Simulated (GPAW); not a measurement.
Runs of GPAW 26.7.0 on MgSi. It takes space group P4/mmm (No. 123, tetragonal). Conventional cell: a = 2.908 Å, b = 2.908 Å, c = 4.103 Å, α = 90.00°, β = 90.00°, γ = 90.00°. Si (site symmetry 4/mmm) has 8 Mg at 2.90 Å and 4 Si at 2.91 Å as nearest neighbours. Mg (site symmetry 4/mmm) is surrounded by 8 Si at 2.90 Å and 4 Mg at 2.91 Å. The cell comes from a database or a generator and needn't be the stable form of this composition.

```tsv
task	level	potentials or basis	cell	k mesh	smearing	eigensolver	optimizer	fmax	max steps	convergence	gap on the mesh (eV)	pressure (GPa)	relaxed volume (Å³/atom)
relaxation of cell and atoms	BLYP+D3(BJ)	PAW data sets generated in the run's folder for this functional, pw	relaxed	9 × 9 × 7	fermi-dirac 0.05 eV	davidson	BFGS	0.02 eV/Å	60	density=1e-05 forces=0.0001	none	-0.1	16.32
band structure	LDA	the program's PAW data sets (release 1.2.1) made for this functional, pw	as given	7 × 7 × 5	fermi-dirac 0.05 eV	-	-	-	-	-	-	(a)	-
relaxation of cell and atoms	PBEsol+D3(BJ)	PAW data sets generated in the run's folder for this functional, pw	relaxed	8 × 8 × 6	fermi-dirac 0.05 eV	-	BFGS	0.02 eV/Å	60	density=1e-05 forces=0.0001	none	-0.1	16.16
relaxation of cell and atoms	PBEsol+D3(BJ)+ATM	PAW data sets generated in the run's folder for this functional, pw	relaxed	8 × 8 × 6	fermi-dirac 0.05 eV	-	BFGS	0.02 eV/Å	60	density=1e-05 forces=0.0001	none	0.0	16.28
relaxation of cell and atoms	PBEsol+D3	PAW data sets generated in the run's folder for this functional, pw	relaxed	8 × 8 × 6	fermi-dirac 0.05 eV	-	BFGS	0.02 eV/Å	60	density=1e-05 forces=0.0001	none	0.0	16.49
single point	PBEsol	PAW data sets generated in the run's folder for this functional, pw	as given	9 × 9 × 7	gaussian 0.1 eV	-	-	-	-	-	none	-1.4	-
band structure	PBEsol	PAW data sets generated in the run's folder for this functional, pw	as given	7 × 7 × 5	fermi-dirac 0.05 eV	-	-	-	-	-	-	(b)	-
relaxation of cell and atoms	PBEsol	PAW data sets generated in the run's folder for this functional, pw	relaxed	8 × 8 × 6	fermi-dirac 0.05 eV	-	BFGS	0.02 eV/Å	60	density=1e-05 forces=0.0001	none	0.0	16.95
relaxation of cell and atoms	BLYP	PAW data sets generated in the run's folder for this functional, pw	relaxed	9 × 9 × 7	fermi-dirac 0.05 eV	davidson	BFGS	0.02 eV/Å	60	density=1e-05 forces=0.0001	none	0.0	18.54
single point	PBEsol	PAW data sets generated in the run's folder for this functional, pw	as given	9 × 9 × 7	fermi-dirac 0.05 eV	-	-	-	-	-	none	-1.4	-
single point	PBEsol	PAW data sets generated in the run's folder for this functional, pw	as given	9 × 9 × 7	gaussian 0.05 eV	-	-	-	-	-	none	-1.4	-
```

Alike in all rows: no spin polarisation; cutoff (eV) 800.

Q: Fill in the values left out.

A: (a) -3.8; (b) -2.1.

Caveats: the real-space grid changes only in steps as the cell moves (some runs); pairwise dispersion overbinds metals, which lowers pressure and volume (some runs).

A k mesh can miss the band edges.

A gap of «none» marks a metal or a gap under the smearing width.

Not every run made on this cell is shown here.

Time and hardware: 11 timed runs behind this (inputs of 2 atoms) took 19 s to 2.5 min of wall time each (median 57 s), on one thread of Arm Neoverse V1 or Arm Neoverse V2. For example: PBEsol single point (3 runs), 19 to 22 s each; LDA band structure, 32 s; PBEsol+D3 cell relaxation, 57 s; PBEsol+D3(BJ) cell relaxation, 58 s; BLYP+D3(BJ) cell relaxation, 2.3 min; BLYP cell relaxation, 2.5 min. Each time covers all that its run computed. The hosts were shared, so the times are rough.
